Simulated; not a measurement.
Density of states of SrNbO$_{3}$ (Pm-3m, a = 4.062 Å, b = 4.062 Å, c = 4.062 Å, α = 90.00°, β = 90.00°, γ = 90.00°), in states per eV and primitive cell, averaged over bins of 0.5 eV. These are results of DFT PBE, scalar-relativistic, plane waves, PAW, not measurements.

Plane waves to 420 eV, a k mesh through Γ of 10×10×10 on the computed 5-atom cell and Gaussian smearing (0.10 eV); no spin polarisation.

The cell is relaxed at this level. The states (both spins) are summed by tetrahedra on a 15×15×15 mesh at the self-consistent density. Energies are bin centres; the table starts no lower than −8 eV and ends at 6 eV, or lower where the solved bands end.

It is a metal at this level.

| E − E_F (eV) | total | O 2p | Nb 4d | Sr 5s | O 2s |
| --- | --- | --- | --- | --- | --- |
| -7.80 | 3.44 | 2.28 | 0.94 | 0.03 | 0.01 |
| -7.30 | 3.77 | 2.61 | 0.88 | 0.07 | 0.03 |
| -6.80 | 3.99 | 2.90 | 0.84 | 0.05 | 0.04 |
| -6.30 | 5.03 | 3.85 | 0.92 | 0.03 | 0.03 |
| -5.80 | 4.14 | 3.48 | 0.43 | 0.01 | 0.02 |
| -5.30 | 3.04 | 2.67 | 0.15 | 0.06 | 0.03 |
| -4.80 | 5.30 | 4.91 | 0.15 | 0.03 | 0.03 |
| -4.30 | 5.16 | 4.89 | 0.10 | 0.01 | 0.02 |
| -3.80 | 2.11 | 2.08 | 0.00 | 0.00 | 0.00 |
| -3.30 | 0.00 | 0.00 | 0.00 | 0.00 | 0.00 |
| -2.80 | 0.00 | 0.00 | 0.00 | 0.00 | 0.00 |
| -2.30 | 0.00 | 0.00 | 0.00 | 0.00 | 0.00 |
| -1.80 | 0.00 | 0.00 | 0.00 | 0.00 | 0.00 |
| -1.30 | 0.02 | 0.00 | 0.02 | 0.00 | 0.00 |
| -0.80 | 0.71 | 0.04 | 0.65 | 0.00 | 0.00 |
| -0.30 | 1.06 | 0.12 | 0.89 | 0.00 | 0.00 |
| 0.20 | 1.38 | 0.23 | 1.08 | 0.01 | 0.00 |
| 0.70 | 1.91 | 0.39 | 1.39 | 0.02 | 0.00 |
| 1.20 | 3.56 | 0.84 | 2.44 | 0.06 | 0.00 |
| 1.70 | 2.33 | 0.52 | 1.40 | 0.10 | 0.01 |
| 2.20 | 1.48 | 0.25 | 0.62 | 0.11 | 0.04 |
| 2.70 | 1.01 | 0.05 | 0.17 | 0.14 | 0.08 |
| 3.20 | 3.21 | 0.15 | 0.80 | 0.29 | 0.30 |
| 3.70 | 5.00 | 0.31 | 0.83 | 0.42 | 0.29 |
| 4.20 | 4.28 | 0.30 | 0.61 | 0.24 | 0.15 |
| 4.70 | 4.67 | 0.26 | 0.54 | 0.07 | 0.11 |
| 5.20 | 5.86 | 0.31 | 0.50 | 0.11 | 0.08 |
| 5.70 | 2.44 | 0.26 | 0.46 | 0.26 | 0.08 |

The columns after the total are the main Löwdin projections on the occupied valence shells of the potentials; 3 others are left out. The rest of the total lies in those, in shells that are empty in the free atom, which aren't projected, and between the atoms.

Spin polarisation was left out, and a magnetic state may lie lower.

Whether SrNbO3 exists in this form wasn't checked. Symmetry holds off the tilts and polar distortions that many cubic perovskites undergo.

Cost: 1 run of about 0.79 core-minutes, on Arm Neoverse V2 (shared hosts).